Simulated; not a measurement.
**GdMg: single point with PBE**

GdMg:

```
Gd Mg
1.0
     3.82400    0.00000    0.00000
     0.00000    3.82400    0.00000
     0.00000    0.00000    3.82400
Gd Mg
1 1
Direct
  0.00000 0.00000 0.00000
  0.50000 0.50000 0.50000
```

```
Program             : unnamed code
Task                : single point
Functional          : PBE
Potentials or basis : built-in PAW
Cutoff              : 420 eV (not typed: the program's choice for these potentials)
k mesh              : 7 × 7 × 7
Occupations         : fermi-dirac, width 0.05 eV
Spin                : collinear spin, random start
Starting moments    : [-6.5, 0.0] μB
```

```
Pressure               : 0.3 GPa
Band gap on the k mesh : none (metal or under the smearing width)
Net moment             : -7.54 μB per cell
Absolute moment        : 7.55 μB per cell
Site moments           : Gd -7.18; Mg -0.03 μB
```

Levels at points of the mesh, in eV from the Fermi level:
Spin up:
```csv
k point,band 7,band 8,band 9,band 10,band 11,band 12,band 13,band 14
"(0.00, 0.00, 0.00)",-20.24,-20.24,-5.35,0.25,0.25,0.45,0.45,0.45
```
Spin down:
```
           k point  band 15  band 16  band 17  band 18  band 19  band 20  band 21  band 22
(0.00, 0.00, 0.00)    -4.71    -4.70    -0.72    -0.72     3.39     3.39     3.39     4.71
```

Wall time 2.4 s on 2 threads of Arm Neoverse V2, with other jobs on the host, peak memory 0.36 GiB.

Caveat: spin-orbit coupling is left out, which moves the levels of the heavy elements; without U or exact exchange the f levels are misplaced, which can shift volumes. The state reached can hang on the start; a lower one may exist.
